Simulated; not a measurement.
Input and command of a plane-wave DFT calculation:

```yaml
crystal:
  lattice:
    - [2.7396979916, 0.0, 0.0]
    - [-1.3698489958, 2.3726480595, 0.0]
    - [0.0, 0.0, 2.5266364646]
  atoms:
    - { symbol: V, position: [0.6666666667, 0.3333333333, 0.0] }
    - { symbol: "N", position: [0.3333333333, 0.6666666667, 0.5] }
basis:
  ecutwfc: 420
kpoints:
  mp_grid: { grid: [24, 24, 20] }
hamiltonian:
  xc: pbe
scf:
  occupations: { method: gaussian, width: 0.1 }
output:
  forces: true
  stress: true
  eigenvalues: true
  write_density: true
  write_potential: true
  elf: true
  volumetric_format: npy
```

```bash
dft run input.yaml --threads 1 --pin off --max-ram 2560MiB --backend cpu --events-out ev --progress --plain --runs-dir out
```

Processor: Arm Neoverse V1, 1 thread, on a host shared with other jobs.

Q: How long does it run, and how much memory does it take?

A: About 18 s on 1 thread of Arm Neoverse V1, with other jobs on the host, peak memory 0.45 GiB. It solves 13 bands at 671 k points (the mesh reduced by the symmetry that the task leaves, which can be less than the crystal's) with about 327 plane waves, in 6 SCF iterations.
